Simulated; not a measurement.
TiPd: the effect of functional

Crystal: TiPd.

```
Pd Ti
1.0
     3.18000    0.00000    0.00000
     0.00000    3.18000    0.00000
     0.00000    0.00000    3.18000
Pd Ti
1 1
Direct
  0.00000 0.00000 0.00000
  0.50000 0.50000 0.50000
```

Alike in all runs:

* Program: an electronic-structure code
* Task: projected density of states
* Potentials or basis: built-in PAW
* k mesh: 5 × 5 × 5
* Occupations: fermi-dirac, width 0.05 eV
* Spin: no spin polarisation

```csv
functional,cutoff,pressure (GPa)
LDA,420 eV (not typed: the program's choice for these potentials),-10.8
PBEsol,420 eV (not typed: the program's choice for these potentials),?
r2SCAN,500 eV (not typed: the program's choice for these potentials),-2.5
HSE06,420 eV (not typed: the program's choice for these potentials),-2.8
PBE0,420 eV (not typed: the program's choice for these potentials),-2.9
r2SCAN0,500 eV (not typed: the program's choice for these potentials),-4.8
```

**Question.** What does the run with functional PBEsol give?

**Answer.** Pressure -6.1 GPa.

Caveats: all runs use coarse meshes; the PAW data sets come from PBE, with cores solved anew for the run's functional, which leaves a small shift of forces and pressure; the density of states is complete only up to the lowest level of the last band computed; the thresholds are loose for stress (some runs).

Timing: 6 timed runs behind this (inputs of 2 atoms) needed 0.97 to 20 s of wall time each (median 9.1 s), on 2 threads of Arm Neoverse V1. Launch command: `dft run input.yaml --threads 2 --pin off --max-ram 5632MiB --backend cpu --events-out ev --progress --plain --runs-dir out`. The hosts were shared, so the times are rough. The program was a development build.
